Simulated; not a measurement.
# TaC: stiffness from a series of strains

```yaml
crystal:
  lattice:
    - [0.00000, 2.22700, 2.22700]
    - [2.22700, 0.00000, 2.22700]
    - [2.22700, 2.22700, 0.00000]
  atoms:
    - { symbol: Ta, position: [0.00000, 0.00000, 0.00000] }
    - { symbol: C, position: [0.50000, 0.50000, 0.50000] }
```

Atom numbers follow the list: Ta1, C2.

Conventional cell: a = 4.454 Å, b = 4.454 Å, c = 4.454 Å, α = 90.00°, β = 90.00°, γ = 90.00°. Around Ta (atom 1) lie 6 C at 2.23 Å. Around C (atom 2) lie 6 Ta at 2.23 Å.

The geometry is COD entry 9008731, unchecked; take it as a test cell.

Spin polarisation is left out, and whether a magnetic state lies lower isn't shown here.

Spin–orbit coupling is left out, though it moves levels of the heavy atoms by tenths of an eV or more.

Theory: DFT, LDA, all-electron LAPW, scalar-relativistic.

The runs use a Γ-centred 16×16×16 k mesh, Fermi–Dirac smearing of 0.05 eV, basis error target 1 meV/atom, no spin polarisation.

The strain is applied along the Cartesian axes of the cell as listed (the other components stay zero). Fractional coordinates are held (clamped ions).

σ is the change of stress from the unstrained cell, whose pressure is -9.40 GPa (positive in compression); in σ tension is positive, so slopes are stress–strain coefficients at that pressure. In a metal the k mesh adds noise.

Only quantities that a quadratic follows smoothly over the whole series are listed; rougher ones are left out.

```
    εzz  σzz (GPa)  σxx (GPa)
-0.0200     -16.80      -2.06
 0.0000       0.00       0.00
 0.0100       7.17       0.93
 0.0200      13.50       1.85
```

(1) Fit the series and read off the stiffness at zero strain.

(2) One run, at εzz = -0.0100, is withheld. Predict its row.

Answers

(1) Least-squares fits y = p0 + p1 x + p2 x² to the rows give σzz (GPa): p1 = 758, p2 = -4100; σxx (GPa): p1 = 97.6, p2 = -240. So C11 = 758 GPa and C12 = 98 GPa, which gives B = (C11 + 2 C12)/3 = 318 GPa.

(2) The fits give -7.99, -1.01; the run gave -7.99, -0.99.

Timing: 5 timed runs behind this (inputs of 2 atoms) took 49 s to 1.7 min of wall time each (median 97 s), on one thread of Arm Neoverse V2. Launch command: `dft run input.yaml --threads 1 --pin off --max-ram 3072MiB --backend cpu --events-out ev --progress --plain --runs-dir out`. The hosts were shared with other jobs. The program was a development build.
